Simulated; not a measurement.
Geometry optimisation: input, command and trajectory.

```yaml
crystal:
  lattice:
    - [3.5930036536, 0.0, 0.0]
    - [0.0, 7.5506758825, 0.0]
    - [0.0, 0.0, 4.1810499183]
  atoms:
    - { symbol: Ti, position: [0.0, 0.5, 0.0507493117] }
    - { symbol: Ti, position: [0.5, 0.5, 0.5507514638] }
    - { symbol: Ti, position: [0.5, 0.0, 0.5507495141] }
    - { symbol: Ti, position: [0.0, 0.0, 0.0507494259] }
    - { symbol: Si, position: [0.0, 0.7499985125, 0.5507500909] }
    - { symbol: Si, position: [0.0, 0.2500014875, 0.5507500909] }
    - { symbol: Si, position: [0.5, 0.2500013677, 0.0507500514] }
    - { symbol: Si, position: [0.5, 0.7499986323, 0.0507500514] }
basis:
  ecutwfc: 420
kpoints:
  mp_grid: { grid: [10, 6, 10] }
hamiltonian:
  xc: pbe
scf:
  occupations: { method: gaussian, width: 0.1 }
output:
  forces: true
  stress: true
  eigenvalues: true
relax:
  adjacent_minimum: "off"
  f_tol: 0.01
  max_steps: 30
  cell: { stress_tol: 0.1, fix: [volume] }
```

```bash
dft run input.yaml --threads 2 --pin off --max-ram 5120MiB --backend cpu --events-out ev --progress --plain --runs-dir out
```

Theory: DFT PBE, scalar-relativistic, plane waves, PAW.

The volume is held at 0.97 times that of the relaxed cell.

Of 4 frames 3 are shown, positions in Å and forces in eV/Å; the SCF threshold varies from step to step. Steps run on the plane waves of an earlier cell, with a Pulay correction in the pressure. The basis is chosen afresh for the last frame, the zero of the energies, and at times for earlier ones too; energy and pressure step there, also at an unchanged geometry.

```xyz
8
Lattice="3.5930 0.0000 0.0000 0.0000 7.5507 0.0000 0.0000 0.0000 4.1810" Properties=species:S:1:pos:R:3:forces:R:3 pbc="T T T" step=1 free_energy_over_end_meV_per_atom=0.39 pressure_GPa=4.43
Ti    0.0000    3.7753    0.2122    0.0000    0.0000    0.0000
Ti    1.7965    3.7753    2.3027    0.0000    0.0000    0.0000
Ti    1.7965    0.0000    2.3027    0.0000    0.0000    0.0000
Ti    0.0000    0.0000    0.2122    0.0000    0.0000    0.0000
Si    0.0000    5.6630    2.3027    0.0000    0.0000    0.0000
Si    0.0000    1.8877    2.3027    0.0000    0.0000    0.0000
Si    1.7965    1.8877    0.2122    0.0000    0.0000    0.0000
Si    1.7965    5.6630    0.2122    0.0000    0.0000    0.0000
8
Lattice="3.5948 0.0000 0.0000 0.0000 7.5764 0.0000 0.0000 0.0000 4.1648" Properties=species:S:1:pos:R:3:forces:R:3 pbc="T T T" step=2 free_energy_over_end_meV_per_atom=0.10 pressure_GPa=4.27
Ti    0.0000    3.7882    0.2114    0.0000    0.0000    0.0000
Ti    1.7974    3.7882    2.2938    0.0000    0.0000    0.0000
Ti    1.7974    0.0000    2.2938    0.0000    0.0000    0.0000
Ti    0.0000    0.0000    0.2114    0.0000    0.0000    0.0000
Si    0.0000    5.6823    2.2938    0.0000    0.0000    0.0000
Si    0.0000    1.8941    2.2938    0.0000    0.0000    0.0000
Si    1.7974    1.8941    0.2114    0.0000    0.0000    0.0000
Si    1.7974    5.6823    0.2114    0.0000    0.0000    0.0000
8
Lattice="3.6073 0.0000 0.0000 0.0000 7.5819 0.0000 0.0000 0.0000 4.1473" Properties=species:S:1:pos:R:3:forces:R:3 pbc="T T T" step=4 free_energy_over_end_meV_per_atom=0.00 pressure_GPa=4.13
Ti    0.0000    3.7910    0.2105    0.0000    0.0000    0.0000
Ti    1.8037    3.7910    2.2841    0.0000    0.0000    0.0000
Ti    1.8037    0.0000    2.2841    0.0000    0.0000    0.0000
Ti    0.0000    0.0000    0.2105    0.0000    0.0000    0.0000
Si    0.0000    5.6864    2.2841    0.0000    0.0000    0.0000
Si    0.0000    1.8955    2.2841    0.0000    0.0000    0.0000
Si    1.8037    1.8955    0.2105    0.0000    0.0000    0.0000
Si    1.8037    5.6864    0.2105    0.0000    0.0000    0.0000
```

It took 26 s on 2 threads of AMD EPYC 9R45 96-Core Processor (Zen 5), on a shared host, peak memory 0.83 GiB.